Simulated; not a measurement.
**ScCuO2, relaxed**

Aim: in ScCuO2, a database structure at a slightly changed volume, relax cell and atoms at 20 GPa, then read levels, charges and fields where it ends.

The COD cell was measured well above room temperature, so it is larger than a cold one.

All numbers below are computed with an electronic-structure code (DFT, r2SCAN, collinear spin, plane waves, PAW).

### 1 The system as given

Symmetry: P6_3/mmc, No. 194, hexagonal system. The conventional cell has a = 3.236 Å, b = 3.236 Å, c = 11.410 Å, α = 90.00°, β = 90.00°, γ = 120.00°. Around Cu (site symmetry -6m2) lie 2 O at 1.83 Å. Around Sc (site symmetry -3m) lie 6 O at 2.13 Å. O (site symmetry 3m) has 1 Cu at 1.83 Å and 3 Sc at 2.13 Å as nearest neighbours.

Its coordinates follow in the input file.

It starts from an earlier solution of the starting cell (checkpoint.read).

### 2 The relaxation

input.yaml

```yaml
crystal:
  lattice:
    - [3.23623174, 0.0, 0.0]
    - [-1.61811587, 2.80266133, 0.0]
    - [0.0, 0.0, 11.40995775]
  atoms:
    - { symbol: Cu, position: [0.3333, 0.6667, 0.25] }
    - { symbol: Cu, position: [0.6666, 0.3333, 0.75] }
    - { symbol: Sc, position: [0.0, 0.0, 0.0] }
    - { symbol: Sc, position: [0.0, 0.0, 0.5] }
    - { symbol: O, position: [0.3333, 0.6667, 0.08994] }
    - { symbol: O, position: [0.6666, 0.3333, 0.58994] }
    - { symbol: O, position: [0.3333, 0.6667, 0.41006] }
    - { symbol: O, position: [0.6667, 0.3334, 0.91006] }
kpoints:
  mp_grid: { grid: [8, 8, 2], shift: [0, 0, 0] }
magnetization:
  spin_polarized: true
scf:
  occupations: { method: fermi_dirac, width: 0.0211 }
  lower_state_search: "off"
hamiltonian:
  pseudopotentials: { kind: paw }
  xc: r2scan
basis:
  ecutwfc: 500
  fft_grid_basis: typed
relax:
  max_steps: 80
  cell: { p_target: 20.0 }
  f_tol: 0.03
output:
  forces: true
  stress: true
  eigenvalues: true
  bader: true
  populations: true
  elf: true
  write_potential: true
  volumetric_format: npy
  dos:
    e_range: [-12, 8]
    de: 0.05
    projected: { site_lists: { Cu: [Cu], O: [O], Sc: [Sc] } }
checkpoint:
  read: saved_state
```

Launch:

```bash
$ dft run input.yaml --threads 2 --pin off --max-ram 4096MiB --backend cpu --events-out ev --progress --plain --runs-dir out
```

The program printed (excerpt; [...] marks lines left out):

```text
Warning: RAYON_NUM_THREADS=2 ignored (pool sized by the plan → 2); use --threads N
band count auto-derived: 52 (N_el = 84.0; filled up to band 42; 51 by the electrons, moments and atoms)
[...]
Pseudopotentials: kind: paw
Pseudopotential: Cu, paw, valence charge 19, recommended cutoff 500 eV (meta_gga), Cu.paw
Pseudopotential: Sc, paw, valence charge 11, recommended cutoff 500 eV (meta_gga), Sc.paw
Pseudopotential: O, paw, valence charge 6, recommended cutoff 500 eV (meta_gga), O.paw
Functional definition: r2SCAN
[...]
Crystal: 8 atoms, lattice volume = 103.489 Å³
Basis set: ecut = 500 eV, 2591 PW (Γ), exchange–correlation on 96×96×360 points (64 copies of the dense FFT grid, shifted against one another)
Bands: 52, of which v1, the nominal top of the filled ones, is band 42 counted from 1 (41 counted from 0)
Symmetry: 1 space group operations
Space group: P1 (ITA 1), of the structure as read, at distance tolerance 4.7e-5 Å
k-points: 68 of 128 (time reversal used)
[...]
SCF iter   1: F=-19828.341488 eV  HF=-19828.161076 eV  |F-HF|=1.80e-1  |Δ(HF+E_count)|=         —  Δρ=3.97e-3 (↑3.97e-3 ↓3.97e-3)  dr2=4.06e-3  dr2_τ=1.07e-3  dr2_m=0.00e0  M=0.000 μB ∫|m|=0.000 μB  β_m=0.30  ethr=4.96e-6  ⟨swp⟩=2.6  Hψ=18371  notcnv=0
[...]
spin=Collinear: Resta preconditioning applied to the charge; magnetization (m = ρ↑ − ρ↓) channel mixes plain (no charge-response kernel on spin).
[...]
relax step   1: F+E_penalty+E_count = -19828.34709958 eV  Δ(F+E_penalty+E_count) = +0.000e0 eV  max|allowed force component| = 1.574e-1 eV/Å  Δτ_max = 0.0000 Å  P = -2.642 GPa  Ω = 103.489 Å³  (8 SCF iters, dr2 threshold 1.00e-7 eV, accepted)
[...]
relax step   2: F+E_penalty+E_count = -19827.92700906 eV  Δ(F+E_penalty+E_count) = +4.201e-1 eV  max|allowed force component| = 4.356e-1 eV/Å  Δτ_max = 0.0059 Å  P = +16.135 GPa  Ω = 92.491 Å³  energy of the carried Pulay correction = +7.961e-3 eV  (10 SCF iters, dr2 threshold 8.00e-7 eV, accepted)
[...]
relax step   3: F+E_penalty+E_count = -19827.73037134 eV  Δ(F+E_penalty+E_count) = +1.966e-1 eV  max|allowed force component| = 1.818e-1 eV/Å  Δτ_max = 0.0126 Å  P = +20.125 GPa  Ω = 90.675 Å³  energy of the carried Pulay correction = +9.362e-3 eV  (7 SCF iters, dr2 threshold 8.00e-7 eV, accepted)
[...]
spin=Collinear: Resta preconditioning applied to the charge; magnetization (m = ρ↑ − ρ↓) channel mixes plain (no charge-response kernel on spin).
[...]
SCF iter   4: F=-19827.751369 eV  HF=-19827.751370 eV  |F-HF|=1.55e-6  |Δ(HF+E_count)|=   8.37e-6  Δρ=4.04e-5 (↑4.04e-5 ↓4.04e-5)  dr2=3.95e-6  dr2_τ=1.71e-7  dr2_m=0.00e0  M=0.000 μB ∫|m|=0.000 μB  β_m=0.54  ethr=3.90e-8  ⟨swp⟩=2.0  Hψ=5032  notcnv=0
```

### 3 The output, continued

Output, continued:

```text
SCF iter   5: F=-19827.751370 eV  HF=-19827.751370 eV  |F-HF|=2.92e-8  |Δ(HF+E_count)|=   8.65e-8  Δρ=1.90e-5 (↑1.90e-5 ↓1.90e-5)  dr2=7.75e-7  dr2_τ=6.48e-9  dr2_m=0.00e0  M=0.000 μB ∫|m|=0.000 μB  ethr=9.52e-10  ⟨swp⟩=7.1  Hψ=23649  notcnv=0
SCF 4 converged in 5 iterations: F = -19827.751370 eV  dr2 = 7.75e-7
relax step   4: F+E_penalty+E_count = -19827.75137038 eV  Δ(F+E_penalty+E_count) = -2.100e-2 eV  max|allowed force component| = 9.937e-3 eV/Å  Δτ_max = 0.0023 Å  P = +19.975 GPa  Ω = 90.818 Å³  energy of the carried Pulay correction = +9.252e-3 eV  (5 SCF iters, dr2 threshold 8.00e-7 eV, accepted)
Crystal: 8 atoms, lattice volume = 90.842 Å³
Basis set: ecut = 500 eV, 2345 PW (Γ), exchange–correlation on 96×96×360 points (64 copies of the dense FFT grid, shifted against one another)
iter 1 solved again at ethr=1.39e-8 eV; its pass at ethr=3.10e-3 eV (dr2=1.17e-5 eV) is discarded
SCF iter   1: F=-19827.754492 eV  HF=-19827.754450 eV  |F-HF|=4.15e-5  |Δ(HF+E_count)|=         —  Δρ=6.60e-5 (↑6.60e-5 ↓6.60e-5)  dr2=1.18e-5  dr2_τ=2.12e-5  dr2_m=0.00e0  M=0.000 μB ∫|m|=0.000 μB  β_m=0.30  ethr=1.39e-8  ⟨swp⟩=2.2  Hψ=14072  notcnv=0
preconditioner: auto → Resta (q_TF=auto, 2.693 Å⁻¹)  ε∞=5.4  [insulator: Δε(μ)=2.458 eV  Ē_g=14.842 eV  σ=0.021 eV  W_gap=1.00  n_scr=38 (ndim 8)  ℏωp=31.2 eV  f_vac=0.006  D(μ)=0.00/eV (n_scr^D=0)  ε∞_Penn≈5.4]
spin=Collinear: Resta preconditioning applied to the charge; magnetization (m = ρ↑ − ρ↓) channel mixes plain (no charge-response kernel on spin).
SCF iter   2: F=-19827.754499 eV  HF=-19827.754500 eV  |F-HF|=1.70e-6  |Δ(HF+E_count)|=   5.03e-5  Δρ=5.29e-5 (↑5.29e-5 ↓5.29e-5)  dr2=4.96e-6  dr2_τ=5.61e-8  dr2_m=0.00e0  M=0.000 μB ∫|m|=0.000 μB  β_m=0.34  ethr=1.39e-8  ⟨swp⟩=2.0  Hψ=6392  notcnv=0
SCF iter   3: F=-19827.754500 eV  HF=-19827.754500 eV  |F-HF|=1.35e-7  |Δ(HF+E_count)|=   9.72e-8  Δρ=2.88e-5 (↑2.88e-5 ↓2.88e-5)  dr2=1.69e-6  dr2_τ=2.85e-8  dr2_m=0.00e0  M=0.000 μB ∫|m|=0.000 μB  β_m=0.43  ethr=5.90e-9  ⟨swp⟩=2.0  Hψ=4225  notcnv=0
SCF iter   4: F=-19827.754501 eV  HF=-19827.754501 eV  |F-HF|=1.13e-7  |Δ(HF+E_count)|=   4.75e-7  Δρ=1.05e-5 (↑1.05e-5 ↓1.05e-5)  dr2=2.59e-7  dr2_τ=5.98e-9  dr2_m=0.00e0  M=0.000 μB ∫|m|=0.000 μB  β_m=0.51  ethr=2.02e-9  ⟨swp⟩=2.2  Hψ=4512  notcnv=0
SCF iter   5: F=-19827.754501 eV  HF=-19827.754501 eV  |F-HF|=1.47e-8  |Δ(HF+E_count)|=   1.76e-7  Δρ=4.09e-6 (↑4.09e-6 ↓4.09e-6)  dr2=3.62e-8  dr2_τ=3.85e-10  dr2_m=0.00e0  M=0.000 μB ∫|m|=0.000 μB  ethr=2.64e-10  ⟨swp⟩=7.9  Hψ=20131  notcnv=0
SCF 5 converged in 5 iterations: F = -19827.754501 eV  dr2 = 3.62e-8
relax step   5: F+E_penalty+E_count = -19827.75450098 eV  Δ(F+E_penalty+E_count) = -3.131e-3 eV  max|allowed force component| = 1.608e-3 eV/Å  Δτ_max = 0.0004 Å  P = +19.990 GPa  Ω = 90.842 Å³  energy of the carried Pulay correction = +9.233e-3 eV  (5 SCF iters, dr2 threshold 2.22e-7 eV, accepted)
Initial wavefunctions: pseudopotential atomic-orbital guess (no wavefunctions were taken with the density)
iter 1 solved again at ethr=7.55e-8 eV; its pass at ethr=3.10e-3 eV (dr2=6.34e-5 eV) is discarded
SCF iter   1: F=-19827.745117 eV  HF=-19827.745070 eV  |F-HF|=4.68e-5  |Δ(HF+E_count)|=         —  Δρ=2.32e-4 (↑2.32e-4 ↓2.32e-4)  dr2=2.14e-5  dr2_τ=2.61e-5  dr2_m=0.00e0  M=0.000 μB ∫|m|=0.000 μB  β_m=0.30  ethr=7.55e-8  ⟨swp⟩=3.0  Hψ=21531  notcnv=0
preconditioner: auto → Resta (q_TF=auto, 2.693 Å⁻¹)  ε∞=5.4  [insulator: Δε(μ)=2.458 eV  Ē_g=14.841 eV  σ=0.021 eV  W_gap=1.00  n_scr=38 (ndim 8)  ℏωp=31.2 eV  f_vac=0.006  D(μ)=0.00/eV (n_scr^D=0)  ε∞_Penn≈5.4]
spin=Collinear: Resta preconditioning applied to the charge; magnetization (m = ρ↑ − ρ↓) channel mixes plain (no charge-response kernel on spin).
SCF iter   2: F=-19827.745117 eV  HF=-19827.745098 eV  |F-HF|=1.91e-5  |Δ(HF+E_count)|=   2.78e-5  Δρ=1.77e-4 (↑1.77e-4 ↓1.77e-4)  dr2=1.88e-5  dr2_τ=3.37e-6  dr2_m=0.00e0  M=0.000 μB ∫|m|=0.000 μB  β_m=0.62  ethr=2.55e-8  ⟨swp⟩=2.2  Hψ=4873  notcnv=0
SCF iter   3: F=-19827.745103 eV  HF=-19827.745124 eV  |F-HF|=2.13e-5  |Δ(HF+E_count)|=   2.59e-5  Δρ=8.76e-5 (↑8.76e-5 ↓8.76e-5)  dr2=1.35e-5  dr2_τ=2.83e-7  dr2_m=0.00e0  M=0.000 μB ∫|m|=0.000 μB  β_m=0.50  ethr=2.24e-8  ⟨swp⟩=2.0  Hψ=6664  notcnv=0
SCF iter   4: F=-19827.745117 eV  HF=-19827.745117 eV  |F-HF|=5.60e-8  |Δ(HF+E_count)|=   7.26e-6  Δρ=1.05e-5 (↑1.05e-5 ↓1.05e-5)  dr2=2.84e-7  dr2_τ=1.52e-8  dr2_m=0.00e0  M=0.000 μB ∫|m|=0.000 μB  β_m=0.50  ethr=1.61e-8  ⟨swp⟩=2.0  Hψ=6334  notcnv=0
SCF iter   5: F=-19827.745126 eV  HF=-19827.745126 eV  |F-HF|=3.49e-8  |Δ(HF+E_count)|=   9.13e-6  Δρ=6.99e-6 (↑6.99e-6 ↓6.99e-6)  dr2=8.81e-8  dr2_τ=3.26e-9  dr2_m=0.00e0  M=0.000 μB ∫|m|=0.000 μB  β_m=0.75  ethr=3.38e-10  ⟨swp⟩=2.0  Hψ=4779  notcnv=0
SCF iter   6: F=-19827.745126 eV  HF=-19827.745126 eV  |F-HF|=1.42e-8  |Δ(HF+E_count)|=   9.45e-8  Δρ=3.58e-6 (↑3.58e-6 ↓3.58e-6)  dr2=2.40e-8  dr2_τ=6.23e-10  dr2_m=0.00e0  M=0.000 μB ∫|m|=0.000 μB  β_m=0.87  ethr=1.05e-10  ⟨swp⟩=2.0  Hψ=6222  notcnv=0
SCF iter   7: F=-19827.745126 eV  HF=-19827.745126 eV  |F-HF|=2.47e-10  |Δ(HF+E_count)|=  1.53e-10  Δρ=5.34e-7 (↑5.34e-7 ↓5.34e-7)  dr2=7.36e-10  dr2_τ=2.97e-11  dr2_m=0.00e0  M=0.000 μB ∫|m|=0.000 μB  β_m=0.89  ethr=2.86e-11  ⟨swp⟩=2.0  Hψ=5023  notcnv=0
SCF iter   8: F=-19827.745126 eV  HF=-19827.745126 eV  |F-HF|=1.06e-10  |Δ(HF+E_count)|=  1.96e-10  Δρ=2.41e-7 (↑2.41e-7 ↓2.41e-7)  dr2=1.27e-10  dr2_τ=1.10e-12  dr2_m=0.00e0  M=0.000 μB ∫|m|=0.000 μB  β_m=0.84  ethr=1.00e-12  ⟨swp⟩=2.0  Hψ=5027  notcnv=0
SCF iter   9: F=-19827.745126 eV  HF=-19827.745126 eV  |F-HF|=1.46e-10  |Δ(HF+E_count)|=  1.82e-11  Δρ=2.34e-7 (↑2.34e-7 ↓2.34e-7)  dr2=1.19e-10  dr2_τ=4.10e-13  dr2_m=0.00e0  M=0.000 μB ∫|m|=0.000 μB  β_m=0.65  ethr=1.00e-12  ⟨swp⟩=5.8  Hψ=14148  notcnv=0
SCF iter  10: F=-19827.745126 eV  HF=-19827.745126 eV  |F-HF|=1.46e-11  |Δ(HF+E_count)|=  1.46e-11  Δρ=8.57e-8 (↑8.57e-8 ↓8.57e-8)  dr2=1.72e-11  dr2_τ=7.41e-14  dr2_m=0.00e0  M=0.000 μB ∫|m|=0.000 μB  ethr=1.00e-12  ⟨swp⟩=4.0  Hψ=13899  notcnv=0
SCF 6 converged in 10 iterations: F = -19827.745126 eV  dr2 = 1.72e-11
relax step   6: F+E_penalty+E_count = -19827.74512589 eV  Δ(F+E_penalty+E_count) = +9.375e-3 eV  max|allowed force component| = 2.559e-3 eV/Å  Δτ_max = 0.0000 Å  P = +20.003 GPa  Ω = 90.842 Å³  stress off target by 1.25e-2 GPa  SCF on the basis re-selected at this cell (its energy is not comparable with the rows above)  (10 SCF iters)
basis re-selected at this cell: Δ(F+E_penalty+E_count) = +9.375e-3 eV, ΔP = +0.013 GPa vs the last step (what re-selecting the basis moved, of the pressure what is left beyond the Pulay correction that the steps carried, after the strain that the cell walked since its last selection, with what the two solves' SCF thresholds leave and, on support functions, any second-order correction that the steps lacked; it is no measure of the basis error at this ecutwfc). This SCF's stress stands 1.25e-2 GPa from its target on what of the cell is left free (relax.cell.stress_tol is 5.00e-2 GPa) and its largest allowed force component is 2.56e-3 eV/Å (relax.f_tol is 3.00e-2 eV/Å): within both
SCF converged after 10 iterations
Magnetization: 0.0000 μB (42.0000 up, 42.0000 down)
Absolute magnetization: 0.0000 μB (∫|ρ↑−ρ↓|)
Spin contamination: 0.0000 ħ² per cell (⟨S²⟩ above its minimum at these occupations)
Per-site moments (μB) at R_I (Å): [(0.0, 0.7319473503860919), (0.0, 0.7319467229826395), (0.0, 0.8429718434822646), (0.0, 0.8429729005304831), (0.0, 0.7319473503860919), (0.0, 0.7319467229826395), (0.0, 0.7319473518923019), (0.0, 0.7319467297801059)]
Free energy (F): -19827.745126 eV
Harris-Foulkes:  -19827.745126 eV  (|F-HF|=1.46e-11)
Internal energy: -19827.745126 eV  (E = F + TS)
E sigma→0 (E₀):  -19827.745126 eV
Fermi energy:    12.393272 eV
--- Per-component energies (eV) ---
  E_band       = -1218.230786
  E_kinetic    = 1849.792363
  E_local      = -12659.486384  (includes V_loc(G=0)·N_el)
  E_nonlocal   = 1146.818683
  E_hartree    = 5363.733735
  E_xc         = -668.590805
  E_vxc        = -964.348301  (∫ρ·V_xc dr)
  E_paw        = -5930.230582  (= ΣΔE_a)
  E_vpaw       = -1381.861043  (= ΣTr[D̂ρ^β])
  E_aug_tail   = 0.004558  (compensation charges beyond the density's cutoff)
  E_vtau       = 63.381960  (kinetic-family band-sum trace: ∫τ·v_τ [+ j·A + Jᵃ·Aᵃ] dr)
  E_ewald      = -8928.579730
  E_core_change = -1.206963  (= ΣΔE_core)
  E_smearing   = -0.000000  (= −TS)
  E_closure    = -0.000000  (closes the sum)
  Σ components = -19827.745126   (vs F -19827.745126, Δ=0.00e0)
--- Forces (eV/Å), atoms counted from 1 ---
  atom   1  Cu    -0.00000600     0.00000387     0.00000013
  atom   2  Cu     0.00003075     0.00006210     0.00000036
  atom   3  Sc    -0.00009916     0.00017575     0.00001772
  atom   4  Sc    -0.00019562     0.00000873    -0.00001838
  atom   5  O      0.00005812    -0.00008253    -0.00254311
  atom   6  O      0.00007693    -0.00004393    -0.00255909
  atom   7  O      0.00010482    -0.00000170     0.00254342
  atom   8  O      0.00003140    -0.00012277     0.00255897
  max |Σ_I F_I| component: 1.24e-6 eV/Å
--- Stress (GPa, compression-positive) ---
       19.998034      -0.000005      -0.000012
       -0.000005      19.998075      -0.000020
       -0.000012      -0.000020      20.012470
  P = ⅓ Tr σ = 20.0029 GPa (200.029 kbar)
--- Band table (eV; the first three rows and the last of 136) ---
  k-point 0 ↑: bands = ["-104.1380", "-104.1380", "-60.1699", "-60.1699", "-59.8892", "-59.8892", "-59.8891", "-59.8891", "-39.3304", "-39.3304", "-17.3295", "-17.3230", "-16.7203", "-16.7203", "-16.7202", "-16.7202", "-9.3393", "-9.1237", "-8.0275", "-7.7527", "3.5447", "4.8898", "5.4677", "5.9829", "5.9829", "6.2597", "6.2597", "7.3055", "7.6900", "7.6900", "7.7961", "7.8633", "8.5351", "8.5351", "9.4883", "9.4883", "9.4924", "9.4924", "9.9330", "9.9330", "10.6596", "10.6596", "14.1037", "15.0783", "15.0783", "15.0973", "15.0973", "15.7510", "15.7760", "16.2420", "18.0628", "18.3992"]
  k-point 1 ↑: bands = ["-104.1380", "-104.1380", "-60.1699", "-60.1699", "-59.8892", "-59.8892", "-59.8891", "-59.8891", "-39.3304", "-39.3304", "-17.3262", "-17.3262", "-16.7202", "-16.7202", "-16.7202", "-16.7202", "-9.2418", "-9.2418", "-7.8799", "-7.8799", "3.9835", "3.9835", "6.1028", "6.1028", "6.1028", "6.1028", "6.5966", "6.5966", "7.8338", "7.8338", "8.0770", "8.0770", "8.0770", "8.0770", "9.4904", "9.4904", "9.4904", "9.4904", "10.3486", "10.3486", "10.3486", "10.3486", "14.8191", "14.8191", "15.0887", "15.0887", "15.0887", "15.0887", "16.0110", "16.0110", "18.5086", "18.5086"]
  k-point 2 ↑: bands = ["-104.1379", "-104.1379", "-60.1698", "-60.1698", "-59.8904", "-59.8903", "-59.8895", "-59.8895", "-39.3133", "-39.3132", "-17.2808", "-17.2751", "-16.8947", "-16.8939", "-16.7459", "-16.7458", "-9.1274", "-8.9089", "-8.1196", "-7.8542", "3.7534", "4.9957", "5.0929", "5.6650", "6.0673", "6.3633", "6.7749", "7.2473", "7.4706", "7.5765", "7.6290", "8.1644", "8.3584", "8.5489", "9.4536", "9.4618", "9.5696", "9.5741", "9.9552", "9.9669", "10.4982", "10.5874", "14.2878", "14.7509", "15.0037", "15.3345", "15.3657", "15.6849", "15.8246", "16.2456", "17.9447", "18.3896"]
  k-point 67 ↓: bands = ["-104.1375", "-104.1375", "-60.1691", "-60.1691", "-59.8973", "-59.8973", "-59.8913", "-59.8913", "-39.2120", "-39.2120", "-17.7914", "-17.7914", "-16.9596", "-16.9596", "-16.8924", "-16.8924", "-8.7477", "-8.7477", "-7.6878", "-7.6878", "4.4770", "4.4770", "5.4192", "5.4192", "6.1077", "6.1078", "6.4527", "6.4527", "6.9983", "6.9983", "7.5550", "7.5550", "8.8702", "8.8702", "10.0359", "10.0359", "10.0501", "10.0501", "10.2620", "10.2620", "11.0805", "11.0805", "13.8969", "13.8969", "15.2747", "15.2747", "16.3862", "16.3862", "16.5873", "16.5873", "17.8752", "17.8752"]
--- Relaxed structure (5 steps of the walk, 5 accepted, 1 SCFs on fresh bases) ---
  F+E_penalty+E_count = -19827.74512589 eV   max|allowed force component| = 2.559e-3 eV/Å   (the final SCF, on the basis selected at the relaxed cell)
  cell:  # Å, volume = 90.8421 Å³
    - [3.0588662710592573, -3.446238411919499e-7, 2.8514592463256408e-5]
    - [-1.5294334339828888, 2.6490571648050882, 2.8376149125590675e-5]
    - [0.0001005336828147616, 0.00017356567668588095, 11.210764919959397]
  atoms:
    - { symbol: Cu, position: [0.33330916954927226, 0.6666800049529037, 0.24999999930905145] }
    - { symbol: Cu, position: [0.6666325849618299, 0.33333720214141577, 0.7499999995299171] }
    - { symbol: Sc, position: [4.914459772116223e-6, 3.885494842669949e-5, -1.1631606661083784e-7] }
    - { symbol: Sc, position: [-4.897959248573413e-5, -1.5054590392521105e-5, 0.5000001186522176] }
    - { symbol: O, position: [0.33332506033796844, 0.6666976386883401, 0.09172196630894806] }
    - { symbol: O, position: [0.6665997262832533, 0.3333055314586258, 0.5917221028676098] }
    - { symbol: O, position: [0.333291775046179, 0.6666642961056487, 0.4082780326344907] }
    - { symbol: O, position: [0.6666857489542106, 0.3333915262950312, 0.9082778970138318] }
--- Löwdin populations: 8 sites ---
  site symbol       q [e]    m [muB]
     0     Cu     18.3740     0.0000
     1     Cu     18.3740     0.0000
     2     Sc      9.8854     0.0000
     3     Sc      9.8854     0.0000
     4      O      6.8047     0.0000
     5      O      6.8047     0.0000
     6      O      6.8047     0.0000
     7      O      6.8047     0.0000
  spilling = 0.003124 (of n_electrons = 84.000000)
--- Bader charges: 8 sites ---
  site symbol  charge [e]  shift [e]    m [muB]
     0     Cu      0.5932     0.0068     0.0000
     1     Cu      0.5932     0.0068     0.0000
     2     Sc      2.0512     0.0019     0.0000
     3     Sc      2.0512     0.0019     0.0000
     4      O     -1.3222     0.0044     0.0000
     5      O     -1.3222     0.0044     0.0000
     6      O     -1.3222     0.0044     0.0000
     7      O     -1.3222     0.0044     0.0000
  estimated error of the sums over rays = 4.9e-4 e
```

Wall time 5.5 min (2 threads of Arm Neoverse V2, shared host); peak memory 0.94 GiB.

Relaxation path:

| step | energy from step 1 (eV/cell) | largest force component (eV/Å) | pressure (GPa) | volume (Å³) |
| --- | --- | --- | --- | --- |
| 1 | 0.0000 | 0.1574 | -2.64 | 103.49 |
| 2 | 0.4201 | 0.4356 | 16.13 | 92.49 |
| 3 | 0.6167 | 0.1818 | 20.12 | 90.68 |
| 4 | 0.5957 | 0.0099 | 19.97 | 90.82 |
| 5 | 0.5926 | 0.0016 | 19.99 | 90.84 |
| 6 | 0.6020 | 0.0026 | 20.00 | 90.84 |

Step 1 is the start. Step 6 repeats the geometry before on a plane-wave basis chosen anew for that cell, so the energy can jump there without any move; the table keeps such jumps.

| input's cell | before | after | change |
| --- | --- | --- | --- |
| a (Å) | 3.236 | 3.059 | -5.5 % |
| b (Å) | 3.236 | 3.059 | -5.5 % |
| c (Å) | 11.410 | 11.211 | -1.7 % |
| volume (Å³/atom) | 12.94 | 11.36 | -12.2 % |

The largest move, 0.02 Å, apart from the change of the cell, is shared by several atoms, O8 among them.

With a target pressure of 20 GPa the walk minimises the enthalpy, not the energy.

### 4 Density of states

States per cell by energy window, from dos.tsv and pdos.tsv (tetrahedra; eV from the Fermi level):

| from | to | total | Cu d | O p | Sc d |
| --- | --- | --- | --- | --- | --- |
| -9.0 | -8.0 | 0.60 | 0.05 | 0.40 | 0.08 |
| -8.0 | -7.0 | 4.20 | 0.50 | 2.88 | 0.46 |
| -7.0 | -6.0 | 7.43 | 0.70 | 5.45 | 0.94 |
| -6.0 | -5.0 | 8.22 | 1.01 | 6.31 | 0.58 |
| -5.0 | -4.0 | 3.66 | 0.55 | 2.78 | 0.12 |
| -4.0 | -3.0 | 3.61 | 2.90 | 0.34 | 0.05 |
| -3.0 | -2.0 | 13.03 | 11.13 | 1.31 | 0.28 |
| -2.0 | -1.0 | 3.26 | 2.31 | 0.55 | 0.08 |
| -1.0 | 0.0 | 0.00 | 0.00 | 0.00 | 0.00 |
| 0.0 | 1.0 | 0.00 | 0.00 | 0.00 | 0.00 |
| 1.0 | 2.0 | 1.65 | 0.10 | 0.13 | 0.82 |
| 2.0 | 3.0 | 5.17 | 0.28 | 0.46 | 3.02 |
| 3.0 | 4.0 | 6.80 | 0.16 | 0.77 | 4.97 |
| 4.0 | 5.0 | 2.38 | 0.01 | 0.08 | 1.94 |

On the mesh the valence top lies at -1.24 eV and the conduction bottom at 1.22 eV on this scale.

### 5 How the electrons are shared

Gathered by element (positive charge: electrons given up): Löwdin charges also hold the electrons that the projection spills.

| element | atoms | Bader charge (e) | Bader volume (Å³) | Löwdin charge (e) |
| --- | --- | --- | --- | --- |
| Cu | 2 | +0.59 | 14.4 | +0.63 |
| Sc | 2 | +2.05 | 7.7 | +1.12 |
| O | 4 | -1.32 | 11.6 | -0.80 |

The Löwdin projection spills 0.3 % of the electrons and depends on the orbitals chosen; where it disagrees with Bader's partition, neither is an observable.

(Part 1 of 2 ends here.)
